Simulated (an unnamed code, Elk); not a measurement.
Deforming SnS2

```xyz
3
Lattice="3.5983 0.0000 0.0000 -1.7992 3.1162 0.0000 0.0000 0.0000 5.4940" Properties=species:S:1:pos:R:3 pbc="T T T"
Sn    0.0000    0.0000    0.0000
S     1.7992    1.0387    1.4499
S     0.0000    2.0775    4.0441
```

Atom numbers follow the list: Sn1, S2, S3.

The cell comes from COD entry 7038081, which wasn't checked; take it as a given geometry.

Spin–orbit coupling is left out, though it moves levels of the heavy atoms by tenths of an eV or more.

Method: Elk 11.2.3 with local patches, DFT, PBE, all-electron APW+lo, Dirac cores, scalar-relativistic bands.

The runs use a Γ-centred 9×9×5 k mesh, Fermi–Dirac smearing of 0.0272 eV, R·Kmax = 8 on the mean sphere radius, lmax = 10, no spin polarisation; local orbitals for empty d or f shells were added to the species files; the unnamed code's LAPW agrees with Elk's plain run of this crystal within 0.15 eV in the gap (where the two part, Elk's levels and gaps are left out).

x, y and z are the Cartesian axes of the cell as listed; fractional coordinates follow a strain, and an engineering shear is twice the off-diagonal strain component.

With equal xy, yz and zx engineering shear strains of -3 %: gap on the k mesh 1.18 → 1.12 eV.

With equal xy, yz and zx engineering shear strains of -1 %: gap on the k mesh 1.18 → 1.16 eV.

With equal xy, yz and zx engineering shear strains of +2 %: gap on the k mesh 1.18 → 1.15 eV.

With equal xy, yz and zx engineering shear strains of -2 %: gap on the k mesh 1.18 → 1.14 eV.

(1) With this change (equal xy, yz and zx engineering shear strains of +3 %), what becomes of the gap?

Results:

(1) Gap on the k mesh 1.18 → 1.14 eV.

Wall time of the runs with 3 atoms in the input: unnamed code, 45 s. They ran on one thread of various Arm Neoverse and Intel Xeon processors (where recorded). The times give a sense of scale. Some hosts were shared, and the unnamed code was a development build.
